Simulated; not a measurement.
# ZrGe2: relaxation

The input file (plane waves):

```yaml
crystal:
  lattice:
    - [3.84432, 0.0, 0.0]
    - [1.92216, -7.596217, 0.0]
    - [0.0, 0.0, -3.815203]
  atoms:
    - { symbol: Ge, position: [0.75, 0.5, 0.75] }
    - { symbol: Ge, position: [0.25, 0.5, 0.25] }
    - { symbol: Zr, position: [0.106, 0.788, 0.75] }
    - { symbol: Zr, position: [0.894, 0.212, 0.25] }
    - { symbol: Ge, position: [0.441, 0.118, 0.75] }
    - { symbol: Ge, position: [0.559, 0.882, 0.25] }
  symmetry: { tolerance: 0.0003 }
kpoints:
  mp_grid: { grid: [6, 6, 5], shift: [0, 0, 0] }
magnetization:
  spin_polarized: false
scf:
  occupations: { method: fermi_dirac }
  lower_state_search: "off"
hamiltonian:
  pseudopotentials: { kind: paw }
  xc: pbe
basis:
  ecutwfc: 420
  fft_grid_basis: typed
relax:
  max_steps: 80
  cell: { p_target: 5.0 }
output:
  forces: true
  stress: true
  eigenvalues: true
  bader: true
  populations: true
  elf: true
  write_potential: true
  volumetric_format: npy
  dos:
    e_range: [-12, 8]
    de: 0.05
    projected: { site_lists: { Ge: [Ge], Zr: [Zr] } }
  write_density: true
checkpoint:
  read: saved_state
```

The command:

```bash
dft run input.yaml --threads 2 --pin off --max-ram 3584MiB --backend cpu --events-out ev --progress --plain --runs-dir out
```

Origin of the cell: a database entry, scaled a little.

The smearing width isn't typed, so it takes its default of 0.1 eV.

The saved state is a converged single point of the same cell.

Steps («new basis» is an SCF on plane waves selected anew at the same cell):

```
step  ΔH (meV/atom)  max force component (eV/Å)  P (GPa)  volume (Å³)  SCF iterations   step was
   1            0.0                       0.237    -0.40       111.41               6   accepted
   2           10.1                       0.605    12.82       100.57               8   rejected
   3          -16.3                       0.044     4.45       106.77              11   accepted
   4          -16.4                       0.053     4.97       106.31               6   accepted
   5          -16.5                       0.002     5.02       106.28               5   accepted
   6          -16.5                       0.000     5.00       106.30               4   accepted
   7          -16.4                       0.000     5.00       106.30               6  new basis
```

The starting structure.

Space group Cmcm (No. 63); the run's cell has a = 3.844 Å, b = 7.836 Å, c = 3.815 Å, α = 90.00°, β = 90.00°, γ = 75.80°. Shortest distances: Ge–Ge 2.62 Å, Ge–Zr 2.80 Å.

The relaxed structure.

Space group Cmcm (No. 63); the run's cell has a = 3.805 Å, b = 7.670 Å, c = 3.760 Å, α = 90.00°, β = 90.00°, γ = 75.64°. Shortest distances: Ge–Ge 2.59 Å, Ge–Zr 2.75 Å.

```yaml
crystal:
  lattice:
    - [3.80497, 0.00000, 0.00000]
    - [1.90249, -7.43039, 0.00000]
    - [0.00000, 0.00000, -3.75970]
  atoms:
    - { symbol: Ge, position: [0.75024, 0.49953, 0.75000] }
    - { symbol: Ge, position: [0.24976, 0.50047, 0.25000] }
    - { symbol: Zr, position: [0.10397, 0.79207, 0.75000] }
    - { symbol: Zr, position: [0.89603, 0.20793, 0.25000] }
    - { symbol: Ge, position: [0.43985, 0.12030, 0.75000] }
    - { symbol: Ge, position: [0.56015, 0.87970, 0.25000] }
```

```yaml
Enthalpy_lowered_by: 16.4 meV/atom
Volume_change: -4.59 %
Final_pressure: 5.00 GPa
Relaxation_steps_listed: 7
Gap_on_the_mesh: none (metal)
```

Caveats: no moments, though an odd count or open d shells may carry them; the k mesh is coarse if the cell is a metal; the relaxation held the start's symmetry, so the end may be a saddle point.

The run took 74 s on 2 threads of Arm Neoverse V2, with other jobs on the host, peak memory 0.51 GiB, from a saved density.
